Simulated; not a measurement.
# TiAl (P-6m2): further runs, part 2 of 2

The steps go on from the part before.

### 4 Relaxation of cell and atoms, PBEsol, target pressure 20 GPa, at which the enthalpy is minimised

input.yaml reads:

```yaml
crystal:
  lattice:
    - [2.8672622327, 0.0, 0.0]
    - [-1.4336311163, 2.4831219328, 0.0]
    - [0.0, 0.0, 4.678083]
  atoms:
    - { symbol: Ti, position: [0.0, 0.0, 0.0] }
    - { symbol: Al, position: [0.3333333333, 0.6666666667, 0.5] }
hamiltonian:
  xc: pbesol
  pseudopotentials: { kind: paw }
kpoints:
  mp_grid: { grid: [11, 11, 6] }
scf:
  occupations: { method: fermi_dirac, width: 0.05 }
output:
  forces: true
  stress: true
  eigenvalues: true
  write_density: true
  write_potential: true
  elf: true
  volumetric_format: npy
relax:
  f_tol: 0.01
  max_steps: 40
  cell: { stress_tol: 0.05, p_target: 20.0 }
```

Command:

```sh
> dft run input.yaml --threads 2 --pin off --max-ram 5632MiB --backend cpu --events-out ev --progress --plain --runs-dir out
```

Run time: 9.8 s. Hardware: 2 threads of Arm Neoverse V1, shared host; peak memory 0.34 GiB.

The run converged. Its results:

* Free energy: -2998.7178 eV
* Relaxed volume: 14.10 Å³/atom
* Relaxed cell: a = 2.702 Å, b = 2.702 Å, c = 4.458 Å, α = 90.00°, β = 90.00°, γ = 120.00°
* Space group after relaxing (to 0.05 Å): P-6m2 (No. 187)
* Energy change on relaxing (the enthalpy is what falls): +114.8 meV/atom
* Ionic steps: 6
* Pressure after relaxing: 20.0 GPa
* Band gap on the k mesh: none (metal or under the smearing width)

The path:
```
step  energy change (eV)  largest force (eV/Å)  volume (Å³)
   1              0.0000                0.0000        33.31
   2              0.1530                0.0000        28.90
   3              0.2444                0.0000        28.07
   4              0.2290                0.0000        28.20
   5              0.2288                0.0000        28.20
   6              0.2295                0.0000        28.20
```

Final structure:
```
Ti Al
1.0
     2.70244    0.00000    0.00000
    -1.35122    2.34038    0.00000
     0.00000    0.00000    4.45814
Ti Al
1 1
Direct
  0.00000 0.00000 0.00000
  0.33333 0.66667 0.50000
```

Levels at points of the mesh, in eV from the Fermi level:
| k point | band 3 | band 4 | band 5 | band 6 | band 7 | band 8 | band 9 | band 10 | band 11 | band 12 |
| --- | --- | --- | --- | --- | --- | --- | --- | --- | --- | --- |
| (0.00, 0.00, 0.00) | -31.70 | -31.70 | -9.78 | -2.53 | -1.98 | 1.48 | 1.48 | 3.40 | 3.40 | 4.62 |
| (0.00, 0.00, -0.50) | -31.70 | -31.70 | -8.73 | -5.65 | -0.66 | 1.49 | 1.49 | 3.30 | 3.30 | 7.20 |

Caveat: the volume moved by over 15 %; the plane-wave basis is chosen anew once the cell has moved, so the energies of steps on either side of that aren't comparable; the PAW data sets come from PBE, with cores solved anew for the run's functional, which leaves a small shift of forces and pressure.

### 5 Relaxation of cell and atoms, PBEsol, target pressure 30 GPa, at which the enthalpy is minimised

Edit input.yaml of step 4 so:

```diff
@@ -19,6 +19,2 @@
   eigenvalues: true
-  write_density: true
-  write_potential: true
-  elf: true
-  volumetric_format: npy
 relax:
@@ -26,2 +22,2 @@
   max_steps: 40
-  cell: { stress_tol: 0.05, p_target: 20.0 }
+  cell: { stress_tol: 0.05, p_target: 30.0 }
```

Potentials or basis: built-in PAW.

Command:

```sh
> dft run input.yaml --threads 2 --pin off --max-ram 5632MiB --backend cpu --events-out ev --progress --plain --runs-dir out
```

Standard output:

```text
Warning: RAYON_NUM_THREADS=2 ignored (pool sized by the plan → 2); use --threads N
Engine: dft, aarch64-unknown-linux-gnu
Pseudopotentials: kind: paw
Pseudopotential: Ti, paw, valence charge 12, recommended cutoff 420 eV (normal), Ti.paw
Pseudopotential: Al, paw, valence charge 3, recommended cutoff 420 eV (normal), Al.paw
Functional definition: PBEsol
  exchange = pbesol_x
  correlation = pbesol_c
Crystal: 2 atoms, lattice volume = 33.307 Å³
Basis set: ecut = 420 eV, 663 PW (Γ), exchange–correlation on 40×40×64 points (8 copies of the dense FFT grid, shifted against one another)
Bands: 12, of which v1, the nominal top of the filled ones, is band 8 counted from 1 (7 counted from 0)
Symmetry: 12 space group operations
Space group: P-6m2 (ITA 187), of the structure as read, at distance tolerance 3.2e-5 Å
k-points: 64 of 726 (time reversal used)
Non-local potential: Ti, projectors of the file, l = 0: 3, l = 1: 2, l = 2: 3, l = 3: 1
Non-local potential: Al, projectors of the file, l = 0: 2, l = 1: 2, l = 2: 1
PAW form: soft (Blöchl's): semilocal exchange-correlation on the pseudo side does not see the compensation charge
PAW frozen core: Ti, regenerated for the run's functional, and the local potential with it (the file was generated under x = pbe(κ = 0.804, μ = 0.2195149727645171), c = pbe(β = 0.06672455060314922))
PAW frozen core: Al, regenerated for the run's functional, and the local potential with it (the file was generated under x = pbe(κ = 0.804, μ = 0.2195149727645171), c = pbe(β = 0.06672455060314922))
PAW one-centre angular grid: Ti, 590 points (default); XC on 64 Gauss nodes
PAW one-centre angular grid: Al, 110 points (default); XC on 64 Gauss nodes
Initial density: superposition of atomic densities (neutral atoms: chi_scale 0, normalization atom), corrected by the library's trained network
Initial wavefunctions: pseudopotential atomic-orbital guess
Functional: x = pbesol(κ = 0.804, μ = 0.12345679012345678), c = pbesol(β = 0.046)
SCF iter   1: F=—  HF=-2998.955792 eV  |F-HF|=—  |Δ(HF+E_count)|=         —  Δρ=9.53e-3  dr2=4.40e-2  ethr=1.77e-3  ⟨swp⟩=5.1  Hψ=3936  notcnv=0
preconditioner: auto → none  [metal: Δε(μ)=0.004 eV  Ē_g=5.144 eV  σ=0.050 eV  W_gap=0.02  n_scr=2 (ndim 8)  ℏωp=17.0 eV  f_vac=0.000  D(μ)=2.85/eV (n_scr^D=34)  sad-step TF]
SCF iter   2: F=—  HF=-2998.950958 eV  |F-HF|=—  |Δ(HF+E_count)|=   4.83e-3  Δρ=5.95e-3  dr2=2.10e-2  ethr=2.93e-4  ⟨swp⟩=2.0  Hψ=1537  notcnv=0
SCF iter   3: F=—  HF=-2998.947631 eV  |F-HF|=—  |Δ(HF+E_count)|=   3.33e-3  Δρ=1.16e-3  dr2=1.02e-3  ethr=1.40e-4  ⟨swp⟩=2.0  Hψ=1135  notcnv=0
SCF iter   4: F=—  HF=-2998.947363 eV  |F-HF|=—  |Δ(HF+E_count)|=   2.68e-4  Δρ=2.85e-4  dr2=1.06e-5  ethr=6.79e-6  ⟨swp⟩=2.3  Hψ=1034  notcnv=0
[... 87 lines left out ...]
SCF converged after 6 iterations
Free energy (F): -2998.496303 eV
Harris-Foulkes:  -2998.496303 eV  (|F-HF|=2.27e-12)
Internal energy: -2998.478336 eV  (E = F + TS)
E sigma→0 (E₀):  -2998.487319 eV
Entropy (-TS):   -0.017967 eV (-8.983 meV/atom)
Fermi energy:    13.499478 eV
--- Per-component energies (eV) ---
  E_band       = -121.531069
  E_kinetic    = 305.790485
  E_local      = -1065.395138  (includes V_loc(G=0)·N_el)
  E_nonlocal   = 21.685384
  E_hartree    = 474.342151
  E_xc         = -139.920224
  E_vxc        = -155.632836  (∫ρ·V_xc dr)
  E_paw        = -1479.096537  (= ΣΔE_a)
  E_vpaw       = -176.663323  (= ΣTr[D̂ρ^β])
  E_aug_tail   = 0.000105  (compensation charges beyond the density's cutoff)
  E_ewald      = -1116.043085
  E_core_change = 0.158523  (= ΣΔE_core)
  E_smearing   = -0.017967  (= −TS)
  E_closure    = 0.000000  (closes the sum)
  Σ components = -2998.496303   (vs F -2998.496303, Δ=0.00e0)
--- Forces (eV/Å), atoms counted from 1 ---
  atom   1  Ti    -0.00000000    -0.00000000    -0.00000000
  atom   2  Al    -0.00000000    -0.00000000    -0.00000000
  max |Σ_I F_I| component: 8.56e-17 eV/Å
--- Stress (GPa, compression-positive) ---
       29.984026       0.000000      -0.000000
        0.000000      29.984026      -0.000000
       -0.000000      -0.000000      29.990995
  P = ⅓ Tr σ = 29.9863 GPa (299.863 kbar)
--- Band table (eV; the first three rows and the last of 64) ---
  k-point 0: bands = ["-42.3054", "-18.7977", "-18.0150", "-18.0150", "3.4108", "10.8775", "11.4369", "15.0189", "15.0189", "17.0994", "17.0994", "18.2846"]
  k-point 1: bands = ["-42.3053", "-18.8013", "-18.0150", "-18.0150", "3.6190", "9.7559", "12.1318", "15.0214", "15.0214", "17.0746", "17.0746", "18.8450"]
  k-point 2: bands = ["-42.3050", "-18.8084", "-18.0149", "-18.0149", "4.1404", "8.3947", "12.5803", "15.0265", "15.0265", "17.0257", "17.0257", "20.0636"]
  k-point 63: bands = ["-42.0335", "-18.9684", "-18.7307", "-18.5564", "10.4256", "11.5329", "12.7667", "13.0380", "13.6359", "14.9237", "17.3602", "19.8925"]
--- Relaxed structure (6 steps of the walk, 6 accepted, 1 SCFs on fresh bases) ---
  F+E_penalty+E_count = -2998.49630284 eV   max|allowed force component| = 3.123e-17 eV/Å   (the final SCF, on the basis selected at the relaxed cell)
  cell:  # Å, volume = 26.7662 Å³
    - [2.650563976832059, -2.6685718743265673e-11, 7.220942630450898e-29]
    - [-1.3252819883929188, 2.2954557383058143, -6.211045023470196e-18]
    - [5.227139049741268e-33, -1.1701311865673503e-17, 4.39926085280944]
  atoms:
    - { symbol: Ti, position: [-3.0814879110195774e-33, -3.700743415524894e-17, -6.003843530704178e-35] }
    - { symbol: Al, position: [0.3333333333333333, 0.6666666666666666, 0.5] }
```

Wall time 11 s (2 threads of Arm Neoverse V1, shared host); peak memory 0.33 GiB.

What came out:

- Free energy: -2998.4963 eV
- Relaxed volume: 13.38 Å³/atom
- Relaxed cell: a = 2.651 Å, b = 2.651 Å, c = 4.399 Å, α = 90.00°, β = 90.00°, γ = 120.00°
- Space group after relaxing (to 0.05 Å): P-6m2 (No. 187)
- Energy change on relaxing (the enthalpy is what falls): +225.5 meV/atom
- Ionic steps: 7
- Pressure after relaxing: 30.0 GPa
- Band gap on the k mesh: none (metal or under the smearing width)

Step by step:
| step | energy change (eV) | largest force (eV/Å) | volume (Å³) |
| --- | --- | --- | --- |
| 1 | 0.0000 | 0.0000 | 33.31 |
| 2 | 0.1602 | 0.0000 | 28.82 |
| 3 | 0.5466 | 0.0000 | 26.28 |
| 4 | 0.4442 | 0.0000 | 26.80 |
| 5 | 0.4497 | 0.0000 | 26.77 |
| 6 | 0.4502 | 0.0000 | 26.77 |
| 7 | 0.4510 | 0.0000 | 26.77 |

Final structure:
```
Ti Al
1.0
     2.65056    0.00000    0.00000
    -1.32528    2.29546    0.00000
     0.00000    0.00000    4.39926
Ti Al
1 1
Direct
  0.00000 0.00000 0.00000
  0.33333 0.66667 0.50000
```

Levels at points of the mesh, in eV from the Fermi level:
| k point | band 5 | band 6 | band 7 | band 8 | band 9 | band 10 |
| --- | --- | --- | --- | --- | --- | --- |
| (0.00, 0.00, 0.00) | -10.09 | -2.62 | -2.06 | 1.52 | 1.52 | 3.60 |
| (0.00, 0.00, -0.50) | -9.00 | -5.77 | -0.79 | 1.53 | 1.53 | 3.50 |

Caveat: the volume moved by over 15 %; the plane-wave basis is chosen anew once the cell has moved, so the energies of steps on either side of that aren't comparable; the PAW data sets come from PBE, with cores solved anew for the run's functional, which leaves a small shift of forces and pressure.

### 6 The runs side by side

```tsv
cell	target pressure (GPa)	gap on the mesh (eV)	pressure (GPa)
relaxed to 5 GPa	5	none	5.0
relaxed to 10 GPa	10	none	10.0
relaxed to 20 GPa	20	none	20.0
relaxed to 30 GPa	30	none	30.0
```

Alike in all rows: task relaxation of cell and atoms; level PBEsol; potentials or basis built-in PAW; no spin polarisation; k mesh 11 × 11 × 6; cutoff (eV) 420; smearing fermi-dirac 0.05 eV.

Caveats: the plane-wave basis is chosen anew once the cell has moved, so the energies of steps on either side of that aren't comparable; the PAW data sets come from PBE, with cores solved anew for the run's functional, which leaves a small shift of forces and pressure; the volume moved by over 15 % (some runs).

Total energies depend on the potentials used, so only differences within one code and one set of settings carry meaning.
